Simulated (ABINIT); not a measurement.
The system is SiO2 (Cristobalite).

```
CELL_PARAMETERS angstrom
4.98200 0.00000 0.00000
0.00000 4.98200 0.00000
0.00000 0.00000 6.96300
ATOMIC_POSITIONS crystal
Si 0.79897 0.20103 0.75000
Si 0.70103 0.70103 0.50000
Si 0.20103 0.79897 0.25000
Si 0.29897 0.29897 0.00000
O 0.10347 0.23989 0.82187
O 0.26011 0.60347 0.07187
O 0.89653 0.76011 0.32187
O 0.73989 0.39653 0.57187
O 0.60347 0.26011 0.92813
O 0.76011 0.89653 0.67813
O 0.39653 0.73989 0.42813
O 0.23989 0.10347 0.17813
```

Base run:

```yaml
Program: ABINIT 10.8.3 (patched build)
Functional: PBE
Potentials_or_basis: JTH PAW PBE v2.0
Cutoff: 626 eV
k_mesh: 6 × 6 × 4
Occupations: fermi-dirac, width 0.05 eV
Spin: no spin polarisation
```

Its results: band gap on the k mesh 5.75 eV, direct; pressure 4.5 GPa; largest force 0.291 eV/Å.

Q: The run is repeated on the same cell with these changes: functional from PBE to LDA; potentials or basis from JTH PAW PBE v2.0 to JTH PAW LDA v2.0. What comes out?

A: Band gap on the k mesh 5.50 eV, direct; pressure -1.1 GPa; largest force 0.171 eV/Å.

Caveats: the cell was measured hot, at 340 K.

Not every run made on this cell is shown here.

Wall times with 12 atoms in the input: LDA band structure, 18 min; PBE band structure, 28 min. They ran on one thread of Arm Neoverse V1. Launch command: `abinit run.abi > log 2>&1`. This isn't a like-for-like benchmark. The hosts were shared with other jobs.
